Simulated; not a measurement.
A plane-wave DFT run (scalar-relativistic PAW potentials unless the input names others): input and command.

```yaml
crystal:
  lattice:
    - [4.2223528011, 0.0, 0.0]
    - [0.0, 4.2223528011, 0.0]
    - [0.0, 0.0, 4.2223528011]
  atoms:
    - { symbol: Cu, position: [0.2601521764, 0.2601521764, 0.2296956472] }
    - { symbol: Cu, position: [0.2398478236, 0.7398478236, 0.75] }
    - { symbol: Cu, position: [0.7601521764, 0.7601521764, 0.2703043528] }
    - { symbol: Cu, position: [0.7398478236, 0.2398478236, 0.75] }
    - { symbol: O, position: [0.0, 0.0, 0.0] }
    - { symbol: O, position: [0.5, 0.5, 0.5] }
basis:
  ecutwfc: 420
kpoints:
  mp_grid: { grid: [1, 1, 1] }
hamiltonian:
  xc: pbesol
scf:
  occupations: { method: gaussian, width: 0.05 }
  max_iter: 100
output:
  forces: true
  eigenvalues: true
  stress: true
```

```bash
dft run input.yaml --threads 2 --pin off --max-ram 5120MiB --backend cpu --events-out ev --progress --plain --runs-dir out
```

Abridged log:
```
Basis set: ecut = 420 eV, 1419 PW (Γ), exchange–correlation on 60×60×60 points (8 copies of the dense FFT grid, shifted against one another)
Bands: 53, of which v1, the nominal top of the filled ones, is band 44 counted from 1 (43 counted from 0)
Symmetry: 4 space group operations
k-points: 1
SCF iter   1: F=—  HF=-27469.368444 eV  |F-HF|=—  |Δ(HF+E_count)|=         —  Δρ=3.15e-2  dr2=1.00e0  ethr=1.77e-3  ⟨swp⟩=6.0  Hψ=173  notcnv=0
SCF iter   2: F=—  HF=-27469.145207 eV  |F-HF|=—  |Δ(HF+E_count)|=   2.23e-1  Δρ=1.47e-2  dr2=1.79e-1  ethr=1.14e-3  ⟨swp⟩=2.0  Hψ=89  notcnv=0  defer=2
SCF iter   3: F=—  HF=-27469.139792 eV  |F-HF|=—  |Δ(HF+E_count)|=   5.42e-3  Δρ=2.71e-2  dr2=4.09e-1  ethr=2.04e-4  ⟨swp⟩=2.0  Hψ=75  notcnv=0  defer=2  recentre
automatic band count: iteration 3 solves 52 bands in place of 53: the levels show a gap, and the empty bands left out lie too high to hold charge; the band table lists the bands solved (type scf.n_extra_bands for more)
SCF iter   4: F=—  HF=-27469.141643 eV  |F-HF|=—  |Δ(HF+E_count)|=   1.85e-3  Δρ=3.20e-2  dr2=5.35e-1  ethr=2.04e-4  ⟨swp⟩=2.0  Hψ=85  notcnv=0  defer=2
SCF iter   5: F=—  HF=-27469.099747 eV  |F-HF|=—  |Δ(HF+E_count)|=   4.19e-2  Δρ=5.00e-3  dr2=1.14e-2  ethr=2.04e-4  ⟨swp⟩=2.0  Hψ=74  notcnv=0  defer=2
SCF iter   6: F=—  HF=-27469.099388 eV  |F-HF|=—  |Δ(HF+E_count)|=   3.59e-4  Δρ=1.77e-3  dr2=1.16e-3  ethr=1.29e-5  ⟨swp⟩=2.0  Hψ=70  notcnv=0  defer=2
SCF iter   7: F=—  HF=-27469.100013 eV  |F-HF|=—  |Δ(HF+E_count)|=   6.25e-4  Δρ=9.02e-4  dr2=3.88e-4  ethr=1.32e-6  ⟨swp⟩=2.0  Hψ=73  notcnv=0  defer=2
SCF iter   8: F=—  HF=-27469.099986 eV  |F-HF|=—  |Δ(HF+E_count)|=   2.78e-5  Δρ=2.08e-4  dr2=2.10e-5  ethr=4.41e-7  ⟨swp⟩=2.0  Hψ=51  notcnv=0  defer=2
SCF iter   9: F=—  HF=-27469.100085 eV  |F-HF|=—  |Δ(HF+E_count)|=   9.97e-5  Δρ=1.23e-4  dr2=7.10e-6  ethr=2.38e-8  ⟨swp⟩=2.0  Hψ=74  notcnv=0  defer=2
SCF iter  10: F=—  HF=-27469.100085 eV  |F-HF|=—  |Δ(HF+E_count)|=   6.99e-8  Δρ=2.51e-5  dr2=2.72e-7  ethr=8.07e-9  ⟨swp⟩=1.0  Hψ=50  notcnv=0  defer=2
SCF iter  11: F=—  HF=-27469.100085 eV  |F-HF|=—  |Δ(HF+E_count)|=   8.05e-8  Δρ=2.42e-5  dr2=3.26e-7  ethr=1.14e-10  ⟨swp⟩=9.0  Hψ=219  notcnv=0
SCF iter  12: F=-27469.100085 eV  HF=-27469.100085 eV  |F-HF|=1.38e-8  |Δ(HF+E_count)|=   9.57e-9  Δρ=5.49e-6  dr2=1.41e-8  ethr=1.14e-10  ⟨swp⟩=3.0  Hψ=173  notcnv=0
SCF 1 converged in 12 iterations: F = -27469.100085 eV  dr2 = 1.41e-8
SCF converged after 12 iterations
Free energy (F): -27469.100085 eV
Harris-Foulkes:  -27469.100085 eV  (|F-HF|=1.38e-8)
Internal energy: -27469.100085 eV  (E = F + TS)
E sigma→0 (E₀):  -27469.100085 eV
Fermi energy:    12.019892 eV
--- Forces (eV/Å), atoms counted from 1 ---
  atom   1  Cu     0.10967591     0.10967591    -0.17384867
  atom   2  Cu    -0.08935091    -0.08935091     0.00000000
  atom   3  Cu     0.10967591     0.10967591     0.17384867
  atom   4  Cu    -0.08935091    -0.08935091     0.00000000
  atom   5  O     -0.02032323    -0.02032323     0.14213480
  atom   6  O     -0.02032323    -0.02032323    -0.14213480
--- Stress (GPa, compression-positive) ---
       18.748095       0.143363       0.000000
        0.143363      18.748095       0.000000
        0.000000       0.000000      19.380406
  P = ⅓ Tr σ = 18.9589 GPa (189.589 kbar)
```

**Question.** What is wrong with this input?

**Answer.** The fault is one k-point for a small cell (kpoints.mp_grid.grid: [8, 8, 8] → [1, 1, 1], the first being the value of the sound run). Setting it back cures it. The run converged all the same, with an energy at zero smearing 805 meV/atom above the reference's, pressure 18.96 GPa, largest force 0.233 eV/Å, gap on the mesh 0.55 eV, so convergence alone doesn't show that an input is right. A reference run from the same start on usual settings converged with pressure -0.12 GPa, largest force 0.120 eV/Å, gap on the mesh 0.53 eV.

It took 0.64 s on 2 threads of Arm Neoverse V1, with other jobs on the host, peak memory 0.27 GiB.